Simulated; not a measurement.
# CaFe2As2 (Fmmm): further runs

One crystal, CaFe2As2, is run at these levels: PBEsol; tasks: single point.

Program: an electronic-structure code. These are calculated values, not measurements. Logs are shortened: lines on timing, memory, paths and dates and some standing lists are left out, and cuts for length are marked.

### Step 1. The crystal as given

Symmetry: Fmmm, No. 69, orthorhombic system. Conventional cell: a = 5.488 Å, b = 5.495 Å, c = 11.802 Å, α = 90.00°, β = 90.00°, γ = 90.00°. As (site symmetry mm2) is surrounded by 4 Fe at 2.45 Å. Fe (site symmetry 222) is surrounded by 4 As at 2.45 Å and 4 Fe at 2.74 to 2.75 Å. Around Ca (site symmetry mmm) lie 8 As at 3.11 Å and 8 Fe at 3.53 Å.

The cell is a database's computed one.

### Step 2. Single point, PBEsol, collinear spin, ferromagnetic start

File input.yaml:

```yaml
crystal:
  lattice:
    - [0.0, 2.7476037344, 5.9011939204]
    - [2.7440008356, 0.0, 5.9011939204]
    - [2.7440008356, 2.7476037344, 0.0]
  atoms:
    - { symbol: As, position: [0.1237645, 0.1237645, 0.8762355] }
    - { symbol: As, position: [0.8762355, 0.8762355, 0.1237645] }
    - { symbol: Fe, position: [0.75, 0.75, 0.75], spin: 3.0 }
    - { symbol: Fe, position: [0.25, 0.25, 0.25], spin: 3.0 }
    - { symbol: Ca, position: [0.5, 0.5, 0.5] }
hamiltonian:
  xc: pbesol
  pseudopotentials: { kind: paw }
magnetization:
  spin_polarized: true
  initial_magnetization: 6.0
  spin_locking: { lock_magnetization: hard }
kpoints:
  mp_grid: { grid: [6, 6, 6] }
scf:
  occupations: { method: fermi_dirac, width: 0.05 }
  lower_state_search: "off"
output:
  forces: true
  stress: true
  eigenvalues: true
```

Potentials or basis: built-in PAW.

The run is started by

```bash
$ dft run input.yaml --threads 2 --pin off --max-ram 5632MiB --backend cpu --events-out ev --progress --plain --runs-dir out
```

Log:

```text
Warning: output.stress: scf.convergence.dr2_threshold = 1e-7 eV (the SCF's general default) is looser than the 5e-10 eV advised for a printed stress (1e-10 eV for each atom of the cell: 5). What an SCF threshold leaves in a stress goes as its square root, and in the free energy as the threshold itself, and one threshold admits the most on a small cell: of the crystals measured, under no hybrid functional and no lock of the moments, on runs that ended without the residual-converged pass, on stresses that held no estimate of that error, the worst erred by over 100 MPa in a component at 1e-7 eV an atom and by under 5 at 1e-10. Set scf.convergence.dr2_threshold to 5e-10 eV or tighter. The threshold is an SCF's pass mark: one that does not reach it within its budget of iterations ends unconverged, or closes short of it on a stop that the run arms, and scf.convergence.dr2_threshold's page says what that costs each kind of run
Warning: RAYON_NUM_THREADS=2 ignored (pool sized by the plan → 2); use --threads N
Engine: dft, x86_64-unknown-linux-gnu
Pseudopotentials: kind: paw
Pseudopotential: As, paw, valence charge 15, recommended cutoff 420 eV (normal), As.paw
Pseudopotential: Fe, paw, valence charge 16, recommended cutoff 420 eV (normal), Fe.paw
Pseudopotential: Ca, paw, valence charge 10, recommended cutoff 420 eV (normal), Ca.paw
Functional definition: PBEsol
  exchange = pbesol_x
  correlation = pbesol_c
Crystal: 5 atoms, lattice volume = 88.983 Å³
Basis set: ecut = 420 eV, 1759 PW (Γ), exchange–correlation on 90×90×54 points (8 copies of the dense FFT grid, shifted against one another)
Bands: 47, of which v1, the nominal top of the filled ones, is band 36 counted from 1 (35 counted from 0)
Symmetry: 8 space group operations
Space group: Fmmm (ITA 69), of the structure as read, at distance tolerance 4.5e-5 Å
Magnetic group: BNS 69.521 (UNI 619), of the structure as read, at distance tolerance 4.5e-5 Å
k-points: 46 of 216
Non-local potential: As, projectors of the file, l = 0: 2, l = 1: 2, l = 2: 3, l = 3: 1
Non-local potential: Fe, projectors of the file, l = 0: 3, l = 1: 2, l = 2: 3, l = 3: 1
Non-local potential: Ca, projectors of the file, l = 0: 3, l = 1: 2, l = 2: 2
PAW form: soft (Blöchl's): semilocal exchange-correlation on the pseudo side does not see the compensation charge
PAW frozen core: As, regenerated for the run's functional, and the local potential with it (the file was generated under x = pbe(κ = 0.804, μ = 0.2195149727645171), c = pbe(β = 0.06672455060314922))
PAW frozen core: Fe, regenerated for the run's functional, and the local potential with it (the file was generated under x = pbe(κ = 0.804, μ = 0.2195149727645171), c = pbe(β = 0.06672455060314922))
PAW frozen core: Ca, regenerated for the run's functional, and the local potential with it (the file was generated under x = pbe(κ = 0.804, μ = 0.2195149727645171), c = pbe(β = 0.06672455060314922))
PAW one-centre angular grid: As, 590 points (default); XC on 64 Gauss nodes
PAW one-centre angular grid: Fe, 590 points (default); XC on 64 Gauss nodes
PAW one-centre angular grid: Ca, 110 points (default); XC on 64 Gauss nodes
Initial density: superposition of atomic densities (chi_scale 0.1, normalization cell, long waves kept (reshape's long-wave potential 0.02 eV rms))
Starting moments: Σ|m| = 6 μB on 2 of 5 sites
Initial wavefunctions: pseudopotential atomic-orbital guess
Functional: x = pbesol(κ = 0.804, μ = 0.12345679012345678), c = pbesol(β = 0.046)
SCF iter   1: F=—  HF=-20320.900033 eV  |F-HF|=—  |Δ(HF+E_count)|=         —  Δρ=4.57e-2 (↑2.92e-2 ↓4.57e-2)  dr2=6.87e0  dr2_m=1.63e-1  M=6.000 μB ∫|m|=6.013 μB  β_m=0.30  ethr=3.10e-3  ⟨swp⟩=7.7  Hψ=18011  notcnv=0  defer=8
preconditioner: auto → Kerker (q_TF=auto, 2.634 Å⁻¹)  [metal: Δε(μ)=0.024 eV  Ē_g=6.238 eV  σ=0.050 eV  W_gap=0.12  n_scr=32 (ndim 8)  ℏωp=20.8 eV  f_vac=0.000  D(μ)=3.68/eV (n_scr^D=32)]
spin=Collinear: Kerker preconditioning applied to the charge; magnetization (m = ρ↑ − ρ↓) channel mixes plain (no charge-response kernel on spin).
SCF iter   2: F=—  HF=-20320.076330 eV  |F-HF|=—  |Δ(HF+E_count)|=   8.24e-1  Δρ=2.30e-2 (↑2.30e-2 ↓2.23e-2)  dr2=1.89e0  dr2_m=4.86e-2  M=6.000 μB ∫|m|=6.075 μB  β_m=0.34  ethr=3.10e-3  ⟨swp⟩=2.7  Hψ=7051  notcnv=0  defer=141
SCF iter   3: F=—  HF=-20319.843225 eV  |F-HF|=—  |Δ(HF+E_count)|=   2.33e-1  Δρ=1.43e-2 (↑1.23e-2 ↓1.43e-2)  dr2=8.60e-1  dr2_m=2.14e-2  M=6.000 μB ∫|m|=6.073 μB  β_m=0.53  ethr=2.63e-3  ⟨swp⟩=2.3  Hψ=5132  notcnv=0  defer=140
SCF iter   4: F=—  HF=-20319.645002 eV  |F-HF|=—  |Δ(HF+E_count)|=   1.98e-1  Δρ=5.72e-3 (↑3.19e-3 ↓5.72e-3)  dr2=4.94e-2  dr2_m=3.98e-3  M=6.000 μB ∫|m|=6.144 μB  β_m=0.65  ethr=1.19e-3  ⟨swp⟩=3.1  Hψ=8172  notcnv=0  defer=142
SCF iter   5: F=—  HF=-20319.635021 eV  |F-HF|=—  |Δ(HF+E_count)|=   9.98e-3  Δρ=1.91e-3 (↑1.25e-3 ↓1.91e-3)  dr2=5.04e-3  dr2_m=8.73e-4  M=6.000 μB ∫|m|=6.158 μB  β_m=0.72  ethr=6.87e-5  ⟨swp⟩=2.9  Hψ=7896  notcnv=0  defer=192
SCF iter   6: F=—  HF=-20319.634654 eV  |F-HF|=—  |Δ(HF+E_count)|=   3.67e-4  Δρ=7.05e-4 (↑7.05e-4 ↓4.55e-4)  dr2=1.17e-3  dr2_m=3.06e-5  M=6.000 μB ∫|m|=6.160 μB  β_m=0.86  ethr=6.99e-6  ⟨swp⟩=2.0  Hψ=6324  notcnv=0  defer=192
SCF iter   7: F=—  HF=-20319.634721 eV  |F-HF|=—  |Δ(HF+E_count)|=   6.66e-5  Δρ=4.57e-4 (↑3.65e-4 ↓4.57e-4)  dr2=6.33e-4  dr2_m=3.31e-6  M=6.000 μB ∫|m|=6.161 μB  β_m=0.79  ethr=1.62e-6  ⟨swp⟩=2.0  Hψ=6360  notcnv=0  defer=192
SCF iter   8: F=—  HF=-20319.634636 eV  |F-HF|=—  |Δ(HF+E_count)|=   8.52e-5  Δρ=8.40e-5 (↑8.40e-5 ↓5.29e-5)  dr2=1.70e-5  dr2_m=1.12e-6  M=6.000 μB ∫|m|=6.162 μB  β_m=0.89  ethr=8.79e-7  ⟨swp⟩=2.0  Hψ=4820  notcnv=0  defer=192
SCF iter   9: F=—  HF=-20319.634644 eV  |F-HF|=—  |Δ(HF+E_count)|=   8.33e-6  Δρ=3.90e-5 (↑3.90e-5 ↓2.37e-5)  dr2=4.41e-6  dr2_m=1.17e-7  M=6.000 μB ∫|m|=6.161 μB  β_m=0.87  ethr=2.37e-8  ⟨swp⟩=2.0  Hψ=5445  notcnv=0  defer=192
SCF iter  10: F=—  HF=-20319.634644 eV  |F-HF|=—  |Δ(HF+E_count)|=   1.19e-8  Δρ=1.48e-5 (↑1.48e-5 ↓1.27e-5)  dr2=1.08e-6  dr2_m=2.90e-9  M=6.000 μB ∫|m|=6.161 μB  β_m=0.94  ethr=6.12e-9  ⟨swp⟩=1.6  Hψ=4282  notcnv=0  defer=192
SCF iter  11: F=—  HF=-20319.634644 eV  |F-HF|=—  |Δ(HF+E_count)|=   7.01e-8  Δρ=5.17e-6 (↑5.17e-6 ↓4.00e-6)  dr2=1.00e-7  dr2_m=4.32e-10  M=6.000 μB ∫|m|=6.161 μB  β_m=0.88  ethr=1.50e-9  ⟨swp⟩=1.5  Hψ=4261  notcnv=0  defer=192
SCF iter  12: F=-20319.634644 eV  HF=-20319.634644 eV  |F-HF|=1.99e-8  |Δ(HF+E_count)|=   1.05e-8  Δρ=2.75e-6 (↑1.87e-6 ↓2.75e-6)  dr2=1.87e-8  dr2_m=1.84e-10  M=6.000 μB ∫|m|=6.161 μB  ethr=1.39e-10  ⟨swp⟩=9.8  Hψ=15108  notcnv=0
SCF 1 converged in 12 iterations: F = -20319.634644 eV  dr2 = 1.87e-8
SCF converged after 12 iterations
Stability checked in part: among states of this total moment the steps that led to this state did not find it unstable. No probe was made; neither looks for a lower state of another moment (fixed_total_moment; see scf.lower_state_search)
Magnetization: 6.0000 μB (39.0000 up, 33.0000 down)
Absolute magnetization: 6.1636 μB (∫|ρ↑−ρ↓|, with the PAW one-centre terms)
Spin contamination: 0.1393 ħ² per cell (⟨S²⟩ above its minimum at these occupations)
Per-site moments (μB) at R_I (Å): [(0.04970217437985268, 1.0095266577689732), (0.04970217437985256, 1.0095266577689732), (2.7061989325301687, 1.0095266577689732), (2.706198932530169, 1.0095266577689732), (0.08093476254286909, 1.2822868642543395)]
Free energy (F): -20319.634644 eV
Harris-Foulkes:  -20319.634644 eV  (|F-HF|=1.99e-8)
Internal energy: -20319.610373 eV  (E = F + TS)
E sigma→0 (E₀):  -20319.622509 eV
Entropy (-TS):   -0.024270 eV (-4.854 meV/atom)
Fermi energy:    12.533611 (↑ 12.787019, ↓ 12.280203) eV
--- Per-component energies (eV) ---
  E_band       = -1119.997042
  E_kinetic    = 1183.122242
  E_local      = -10047.730491  (includes V_loc(G=0)·N_el)
  E_nonlocal   = -822.344666
  E_hartree    = 4701.852265
  E_xc         = -526.630137
  E_vxc        = -630.674320  (∫ρ·V_xc dr)
  E_paw        = -7098.302089  (= ΣΔE_a)
  E_vpaw       = -206.087179  (= ΣTr[D̂ρ^β])
  E_aug_tail   = 0.001727  (compensation charges beyond the density's cutoff)
  E_ewald      = -7711.989280
  E_core_change = 2.410055  (= ΣΔE_core)
  E_smearing   = -0.024270  (= −TS)
  E_closure    = 0.000000  (closes the sum)
  Σ components = -20319.634644   (vs F -20319.634644, Δ=0.00e0)
--- Forces (eV/Å), atoms counted from 1 ---
  atom   1  As    -0.00000000    -0.00000000     0.14382520
  atom   2  As     0.00000000     0.00000000    -0.14382520
  atom   3  Fe    -0.00000000    -0.00000000     0.00000000
  atom   4  Fe     0.00000000     0.00000000     0.00000000
  atom   5  Ca     0.00000000    -0.00000000    -0.00000000
  max |Σ_I F_I| component: 3.79e-29 eV/Å
--- Stress (GPa, compression-positive) ---
       -3.221613       0.000000       0.000000
        0.000000      -3.333988       0.000000
        0.000000       0.000000      -2.124079
  P = ⅓ Tr σ = -2.8932 GPa (-28.932 kbar)
--- Band table (eV; the first three rows and the last of 92) ---
  k-point 0 ↑: bands = ["-75.9799", "-75.9635", "-42.2015", "-42.2012", "-42.1768", "-42.1589", "-42.1207", "-42.1190", "-28.2734", "-22.9753", "-22.9682", "-22.9681", "-22.9613", "-22.9611", "-22.9527", "-22.9227", "-22.9221", "-22.9126", "-22.9115", "-9.3849", "-9.3849", "-9.3729", "-0.2842", "1.7229", "6.0762", "8.0424", "8.1531", "8.1560", "8.7792", "9.5475", "9.5532", "9.8472", "10.0809", "10.5101", "11.2124", "11.2184", "11.3809", "13.2326", "13.2685", "13.2691", "14.5786", "15.1514", "16.4066", "16.4133", "16.7804", "17.1436", "17.2448"]
  k-point 1 ↑: bands = ["-75.9788", "-75.9645", "-42.1963", "-42.1958", "-42.1756", "-42.1601", "-42.1263", "-42.1247", "-28.2719", "-22.9751", "-22.9683", "-22.9681", "-22.9614", "-22.9612", "-22.9525", "-22.9223", "-22.9217", "-22.9127", "-22.9116", "-9.4152", "-9.3818", "-9.3687", "-0.0760", "1.6970", "6.3591", "7.8684", "8.1838", "8.2014", "8.9021", "9.1981", "9.4251", "9.8478", "10.0475", "10.3899", "10.6850", "10.7320", "11.8781", "11.9339", "13.0567", "14.0799", "14.6980", "15.7843", "16.1372", "16.7438", "16.9281", "17.1971", "17.7028"]
  k-point 2 ↑: bands = ["-75.9758", "-75.9675", "-42.1821", "-42.1809", "-42.1722", "-42.1633", "-42.1416", "-42.1399", "-28.2687", "-22.9748", "-22.9686", "-22.9681", "-22.9618", "-22.9612", "-22.9522", "-22.9216", "-22.9209", "-22.9129", "-22.9120", "-9.4748", "-9.3755", "-9.3601", "0.4298", "1.6135", "6.9010", "7.2562", "8.2241", "8.3666", "8.6510", "9.0970", "9.2346", "9.7134", "10.0614", "10.0831", "10.2109", "10.2420", "11.4207", "12.2575", "13.1883", "13.5252", "15.0665", "15.8412", "15.9921", "16.5582", "17.0933", "17.1837", "18.7834"]
  k-point 45 ↓: bands = ["-72.9084", "-72.8900", "-39.1937", "-39.1932", "-39.1923", "-39.1713", "-39.1000", "-39.0989", "-28.2229", "-22.9642", "-22.9528", "-22.9526", "-22.9460", "-22.9459", "-22.9418", "-22.9060", "-22.9037", "-22.8985", "-22.8983", "-9.3420", "-9.3166", "-9.3166", "0.6885", "0.6911", "7.8999", "9.1330", "9.6796", "9.6805", "10.2604", "10.2622", "10.7649", "11.6084", "11.8608", "13.2059", "13.2422", "13.2451", "13.5377", "13.9471", "14.4528", "15.1125", "15.1196", "15.9397", "16.5483", "17.0660", "17.4771", "17.8153", "17.8351"]
```

Run time: 12 s. Hardware: 2 threads of Intel Xeon Platinum 8375C at 2.90GHz (Ice Lake), shared host; peak memory 0.63 GiB.

Results:

| Quantity | Value |
| --- | --- |
| Free energy | -20319.6346 eV |
| Pressure | -2.9 GPa |
| Largest force | 0.144 eV/Å |
| Net moment | 6.00 μB per cell |
| Absolute moment | 6.16 μB per cell |
| Site moments | As +0.05; Fe +2.71; Ca +0.08 μB |

Forces in eV/Å, atoms in the order of the input:
```
As   0.000  0.000  0.144
As   0.000  0.000 -0.144
Fe   0.000  0.000  0.000
Fe   0.000  0.000  0.000
Ca   0.000  0.000  0.000
```

Stress tensor (GPa, compression positive):
```
-3.22  0.00  0.00
 0.00 -3.33  0.00
 0.00  0.00 -2.12
```

Caveat: the total moment is fixed, so each spin has its own Fermi level; only a ferromagnetic start was run, and an antiferromagnetic order may lie lower in energy; the PAW data sets come from PBE, with cores solved anew for the run's functional, which leaves a small shift of forces and pressure; the thresholds are loose for stress.

(Part 1 of 2 ends here.)
